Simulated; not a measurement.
## RbAlF4 — Al-27 NMR of the central transition

Cell: a refined structure from the COD, ions relaxed with PBE at fixed cell.

```yaml
crystal:
  lattice:
    - [5.12500, 0.00000, 0.00000]
    - [0.00000, 5.12500, 0.00000]
    - [0.00000, 0.00000, 6.28300]
  atoms:
    - { symbol: Rb, position: [0.00000, 0.50000, 0.50000] }
    - { symbol: Rb, position: [0.50000, 0.00000, 0.50000] }
    - { symbol: Al, position: [0.00000, 0.00000, 0.00000] }
    - { symbol: Al, position: [0.50000, 0.50000, 0.00000] }
    - { symbol: F, position: [0.19977, 0.69977, 0.00000] }
    - { symbol: F, position: [0.30023, 0.19977, 0.00000] }
    - { symbol: F, position: [0.80023, 0.30023, 0.00000] }
    - { symbol: F, position: [0.69977, 0.80023, 0.00000] }
    - { symbol: F, position: [0.00000, 0.00000, 0.28245] }
    - { symbol: F, position: [0.50000, 0.50000, 0.71755] }
    - { symbol: F, position: [0.00000, 0.00000, 0.71755] }
    - { symbol: F, position: [0.50000, 0.50000, 0.28245] }
```

Atoms are numbered from 1 in the order listed; like atoms form one site, named after its first atom.

All values are calculated (DFT, PBE, plane waves and PAW, scalar-relativistic, 420 eV cutoff, Γ-centred 5×5×5 k-points, Fermi–Dirac smearing 0.01 eV), not measured.

Al-27 has I = 5/2 and Q = 146.6 mb (Pyykkö 2018); at 18.8 T its Larmor frequency is ν₀ = 208.7 MHz. Only the quadrupole interaction is simulated: positions count from each site's isotropic chemical shift, and J coupling is left out, as are shift anisotropy and dipolar coupling, which fast spinning averages.

Problem. What does the Al-27 spectrum (fast magic-angle spinning) show for each site?

Solution. 

```csv
site,first shell,C_Q (MHz),η,P_Q (MHz),δ_QIS (ppm),breadth (kHz)
Al,6 F at 1.77–1.85 Å,-9.42,0.00,9.42,-12.2,5.47
```

δ_QIS = −(ν_Q²/30ν₀²)[I(I+1) − 3/4](1 + η²/3) × 10⁶ ppm with ν_Q = 3|C_Q|/[2I(2I−1)]; it falls as 1/B₀² in ppm, and the breadth as 1/B₀ in kHz.

An axis of threefold or higher order runs through Al, so V_zz lies along it and η is zero.

Time and hardware: the run behind this (12 atoms in its input) took 1.7 min of wall time on one thread of Arm Neoverse N1, with a peak memory of 0.48 GiB. Launch command: `dft run input.yaml --threads 1 --pin off --max-ram 3072MiB --backend cpu --events-out ev --progress --plain --runs-dir out`. The host was shared, so the time is rough. The program was a development build.
